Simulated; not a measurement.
Starting structure of a cell relaxation (symmetry kept):

```
Ba Al Si H
1.0
     4.33077    0.00000    0.00000
    -2.16539    3.75056    0.00000
     0.00000    0.00000    5.21052
Ba Al Si H
1 1 1 1
Cartesian
  0.0000 0.0000 0.0112
  2.1654 1.2502 2.4257
  0.0000 2.5004 2.8351
  2.1654 1.2502 0.6831
```

Level of theory: DFT PBEsol, scalar-relativistic, plane waves, PAW.

Settings: cutoff 420 eV, Γ-centred mesh 6×6×6 on the computed 4-atom cell, Gaussian smearing of 0.02 eV; no spin polarisation.

What does it relax to?

The volume falls by 0.87 Å³/atom to 20.29 Å³/atom, and the energy falls by 5.7 meV/atom. Final structure:
```xyz
4
Lattice="4.3013 0.0000 0.0000 -2.1506 3.7250 0.0000 0.0000 0.0000 5.0646" Properties=species:S:1:pos:R:3 pbc="T T T"
Ba    0.0000    0.0000    0.0250
Al    2.1506    1.2417    2.3772
Si    0.0000    2.4833    2.7549
H     2.1506    1.2417    0.6313
```

Course of the relaxation (steps run on the plane waves of an earlier cell, and the basis is chosen afresh near the end, so energy and pressure can step there; trial steps that raised the energy were taken back; energies are free energies):

```
step E − E_final (meV/atom) largest force component (eV/Å) P (GPa) V (Å³/atom)
   1                     5.7                           0.058    -1.83        21.16
   2                    13.7                           0.541     2.11        19.59
   3                     3.0                           0.293     0.05        20.33
   4                     0.1                           0.068    -0.14        20.35
   5                    -0.1                           0.028    -0.06        20.32
   6                    -0.2                           0.015     0.02        20.29
   7                    -0.2                           0.005     0.00        20.29
   8                    -0.2                           0.000     0.00        20.29
   9                     0.0                           0.000    -0.01        20.29
```

Cost: 1 run of about 0.53 core-minutes, on Intel Xeon Platinum 8375C (Ice Lake) (shared hosts).